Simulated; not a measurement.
**Ideal shear of a crystal plane in AlGaAs₂**

Theory: DFT r2SCAN, scalar-relativistic, plane waves, PAW. The runs took a 500 eV cutoff, a Γ-centred 7×4×3 mesh and Gaussian smearing (0.05 eV). No spin polarisation. Energies are free energies at this smearing, counted from the undisturbed cell; pressure is positive in compression.

The undisturbed cell (relaxed at this level; it needn't be the usual structure):

```xyz
12
Lattice="2.0059 -3.4743 0.0000 2.0059 -1.1581 -6.5503 10.0295 3.4743 0.0000" Properties=species:S:1:pos:R:3 pbc="T T T"
Al    2.9672   -0.3619   -0.0059
Al    6.9790   -0.3619   -0.0059
Al   10.9909   -0.3619   -0.0059
Ga    2.9672   -2.6781   -3.2710
Ga    4.9731    0.7963   -3.2710
Ga    8.9850    0.7963   -3.2710
As   10.9909    1.9544   -4.0966
As    4.9731   -1.5200   -4.0966
As    8.9850   -1.5200   -4.0966
As    2.9672   -2.6781   -0.8143
As    4.9731    0.7963   -0.8143
As    8.9850    0.7963   -0.8143
```

The cut lies on the cell's a–b face, a (0 1 -1) plane (indices in the standard cell, whose axes needn't be the Cartesian ones shown) of area 26.69 Å², between layers 1.28 Å apart. Vector c is tilted by f times 0·a + 1·b (length 6.948 Å) with the atoms' Cartesian places fixed: one unrelaxed fault a cell. The traction is dγ/du, the slope of γ against the slip u in Å.

| f | γ (mJ/m²) | traction (GPa) |
| --- | --- | --- |
| 0.0000 | 0 | 0.0 |
| 0.0833 | 509 | 16.3 |
| 0.1667 | 1664 | 21.4 |
| 0.2500 | 2681 | 8.9 |
| 0.3333 | 2795 | 1.2 |
| 0.4167 | 3243 | 11.8 |
| 0.5000 | 3640 | -1.4 |
| 0.5833 | 3119 | -12.7 |
| 0.6667 | 2637 | -2.2 |
| 0.7500 | 2504 | -7.7 |
| 0.8333 | 1658 | -19.9 |

**Question.** Read off the first barrier and the stress needed to climb it, and compare with Frenkel's sinusoid.

**Answer.** The traction changes sign between f = 0.417 and 0.500, so by linear interpolation the first maximum lies at f = 0.491, a slip of 3.41 Å, with γ ≈ 3642 mJ/m², which stands in for the unstable fault energy γ_us, and the steepest sampled slope before it is 21.4 GPa. A sinusoid γ = γ_us sin²(πu/λ) with its maximum there has λ = 6.82 Å and a largest slope πγ_us/λ = 16.8 GPa (1 mJ/m² per Å = 0.01 GPa). The stand-in is too high: the stress and forces give a traction of 48.5 GPa across the line at this point, so it is no saddle, and slip that bends off the line crosses lower.

**Question.** Is there a metastable fault on this line?

**Answer.** Apart from points where γ returns to about zero, no local minimum shows among the samples, so at this sampling the line offers no fault for a dislocation to split on; a fault can still lie off the line.

The cut is rigid; relaxing the faces lowers these energies and usually the stresses.

The gap closes along the scan, which can put kinks into the curve.

Cost: 11 runs of about 18 core-minutes in all, on Intel Xeon 6975P-C (Granite Rapids) (shared hosts).